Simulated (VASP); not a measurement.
## TiH under changes of volume

One of the cells (10.120 Å³/atom); the others are scaled copies at fixed shape and fractional positions:

```
Ti H
1.0
     2.96701    0.00000    0.00000
     0.00000    2.96701    0.00000
     0.00000    0.00000    4.59839
Ti H
2 2
Direct
  0.00000 0.50000 0.00000
  0.50000 0.00000 0.50000
  0.00000 0.00000 0.75000
  0.00000 0.00000 0.25000
```

The cell comes from a database or a generator and needn't be the stable form of this composition.

* Program: VASP 6.6.1
* Functional: PBE
* Potentials or basis: VASP PAW PBE potentials, release 64 (Ti_sv, H)
* Cutoff: 520 eV
* k mesh: 9 × 9 × 6
* Occupations: fermi-dirac, width 0.05 eV
* Spin: no spin polarisation

```tsv
volume (Å³/atom)	energy over the lowest point (meV/atom)	pressure (GPa)
9.326	20.30	10.2
9.525	9.63	6.8
9.723	2.94	3.8
10.120	0.00	-1.5
10.319	3.13	-3.8
10.517	?	?
```

Task: What does the run at 10.517 Å³/atom give?

Result: Energy over the lowest point 8.95 meV/atom; pressure -5.8 GPa.

Worked out: A Birch-Murnaghan fit of order 3 (a polynomial in V^(-2/3)) to the other rows has its minimum at 10.01 Å³/atom with B0 = V·E''(V) = 127 GPa and B' = 3.8 at fixed shape and positions, which overstates the stiffness. It gives 8.94 meV/atom at 10.517 Å³/atom, against the run's 8.95, and -dE/dV = -5.7 GPa, against -5.8.

Energies are extrapolated to zero smearing.

Cost: 6 timed runs behind this (PBE equation of state; inputs of 4 atoms) took 22 to 31 s of wall time each (median 24 s), on one MPI rank of Intel Xeon 6975P-C (Granite Rapids). Launch command: `mpirun -np 1 vasp_std > vasp.out`. The hosts were shared with other jobs.
